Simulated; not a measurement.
# Fe: the effect of functional

The system is Fe.

```
CELL_PARAMETERS angstrom
-1.46199 1.46199 1.46199
1.46199 -1.46199 1.46199
1.46199 1.46199 -1.46199
ATOMIC_POSITIONS crystal
Fe 0.00000 0.00000 0.00000
```

The cell isn't the ideal one: volume scaled by 1.04.

Alike in all runs:

* Program: an electronic-structure code
* Task: single point
* Potentials or basis: all-electron LAPW, scalar-relativistic
* Cutoff: 294 eV (chosen from the basis error)
* Basis error allowed: 0.001 eV/atom
* k mesh: 13 × 13 × 13
* Occupations: fermi-dirac, width 0.05 eV
* Spin: collinear spin, ferromagnetic start
* Starting moments: [3.0] μB

```tsv
functional	pressure (GPa)	moment (μB)
LDA	?	?
PBEsol	-21.1	2.39
r2SCAN	-10.3	2.67
```

What does the run with functional LDA give?

Pressure -28.8 GPa; moment 2.33 μB.

Wall times: LDA single point, 8.3 s; PBEsol single point, 9.7 s; r2SCAN single point, 19 s. They ran on 2 threads of Intel Xeon Platinum 8259CL (Skylake/Cascade Lake). This isn't a like-for-like benchmark. The hosts were shared, and the program was a development build.
